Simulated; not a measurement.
A run of the program is set up as follows.

File input.yaml:

```yaml
crystal:
  lattice:
    - [1.4958539147, 0.8636316603, 4.9211385085]
    - [-1.4958539147, 0.8636316603, 4.9211385085]
    - [0.0, -1.7272633207, 4.9211385085]
  atoms:
    - { symbol: Fe, position: [0.5, 0.5, 0.5], spin: 3.0 }
    - { symbol: O, position: [0.232084, 0.232084, 0.232084] }
    - { symbol: O, position: [0.767916, 0.767916, 0.767916] }
hamiltonian:
  xc: r2scan
  pseudopotentials: { kind: paw }
magnetization:
  spin_polarized: true
kpoints:
  mp_grid: { grid: [10, 10, 10] }
  band_path:
    path:
      - [[0.0, 0.0, 0.0], [0.5, 0.0, 0.0], [0.5, 0.1871988283, -0.1871988283]]
      - [[0.8128011717, 0.5, 0.1871988283], [0.5, 0.5, 0.5], [0.0, 0.0, 0.0], [0.3435994141, 0.0, -0.3435994141]]
      - [[0.6564005859, 0.3435994141, 0.0], [0.5, 0.5, 0.0], [0.6564005859, 0.6564005859, 0.1871988283], [0.5, 0.5, 0.5]]
      - [[0.5, 0.0, 0.0], [0.8128011717, 0.3435994141, 0.3435994141]]
    npoints: 14
scf:
  occupations: { method: fermi_dirac, width: 0.05 }
  n_extra_bands: 7
output:
  forces: true
  stress: true
  eigenvalues: true
  fatbands: false
```

Potentials or basis: built-in PAW.

Command:

```console
$ dft run input.yaml --threads 2 --pin off --max-ram 5632MiB --backend cpu --events-out ev --progress --plain --runs-dir out
```

Task: What does it give for the site moments?

Result: Fe +3.39; O +0.15 μB.

Task: Predict the band gap on the k mesh.

Result: None (metal or under the smearing width).

Task: What does it give for the absolute moment?

Result: 4.04 μB per cell.

Task: Predict the pressure.

Result: -10.5 GPa.

Levels at the corners of the path, in eV from the Fermi level:
Spin up:
```
point  band 12  band 13  band 14  band 15  band 16  band 17  band 18  band 19  band 20  band 21
    Γ    -2.58    -1.72    -1.72    -1.62     0.67     0.67     6.06     9.58    13.12    17.78
    L    -4.50    -3.35    -3.18    -2.47    -0.30     0.55    11.50    11.64    12.68    14.95
   B1    -4.79    -3.22    -2.88    -2.59    -0.16    -0.06    12.79    12.83    13.15    13.77
    B    -4.79    -3.22    -2.88    -2.59    -0.16    -0.06    12.79    12.83    13.15    13.77
    Z    -2.47    -2.27    -1.75    -1.75     0.69     0.69     7.80     8.33    12.86    18.05
    Γ    -2.58    -1.72    -1.72    -1.62     0.67     0.67     6.06     9.58    13.12    17.78
    X    -4.85    -3.18    -2.80    -2.73    -0.15    -0.09    12.77    13.02    13.03    14.39
    Q    -4.85    -3.18    -2.80    -2.73    -0.15    -0.09    12.77    13.02    13.03    14.39
    F    -4.47    -3.46    -3.23    -2.27    -0.05     0.61    10.59    11.30    12.98    14.39
   P1    -4.27    -3.46    -3.18    -2.27    -0.15     0.60    10.84    11.30    12.90    14.57
    Z    -2.47    -2.27    -1.75    -1.75     0.69     0.69     7.80     8.33    12.86    18.05
    L    -4.50    -3.35    -3.18    -2.47    -0.30     0.55    11.50    11.64    12.68    14.95
    P    -4.27    -3.46    -3.18    -2.27    -0.15     0.60    10.84    11.30    12.90    14.57
```
Spin down:
```tsv
point	band 9	band 10	band 11	band 12	band 13	band 14	band 15	band 16
Γ	-4.86	-1.54	-1.54	-0.81	0.35	0.35	1.64	3.27
L	-4.15	-3.01	-2.99	-1.85	0.56	0.94	1.12	2.68
B1	-4.69	-3.07	-2.60	-2.39	0.51	1.30	1.40	2.55
B	-4.69	-3.07	-2.60	-2.39	0.51	1.30	1.40	2.55
Z	-4.38	-1.74	-1.57	-1.57	0.35	0.35	1.67	3.28
Γ	-4.86	-1.54	-1.54	-0.81	0.35	0.35	1.64	3.27
X	-4.78	-2.99	-2.61	-2.48	0.51	1.33	1.38	2.55
Q	-4.78	-2.99	-2.61	-2.48	0.51	1.33	1.38	2.55
F	-4.12	-3.04	-2.69	-1.68	0.49	0.94	1.11	2.79
P1	-4.13	-3.03	-2.74	-1.70	0.51	0.95	1.11	2.72
Z	-4.38	-1.74	-1.57	-1.57	0.35	0.35	1.67	3.28
L	-4.15	-3.01	-2.99	-1.85	0.56	0.94	1.12	2.68
P	-4.13	-3.03	-2.74	-1.70	0.51	0.95	1.11	2.72
```

Caveat: the magnetic or orbital state may not be the lowest; a cell with one magnetic atom can't hold antiferromagnetic order, which such compounds often take; semilocal functionals often make such compounds metallic where correlation or magnetic order opens a gap, which also shifts bond lengths; the PAW data sets come from PBE, with cores solved anew for the run's functional, which leaves a small shift of forces and pressure. With open d or f shells a metallic result of r2SCAN can be an artefact of self-interaction; +U or a hybrid may open a gap.

Run time: the r2SCAN band structure behind this (3 atoms in its input) took 23 s (wall time) on 2 threads of Intel Xeon 6975P-C (Granite Rapids), with a peak memory of 0.91 GiB. The host was shared with other jobs. The program was a development build.
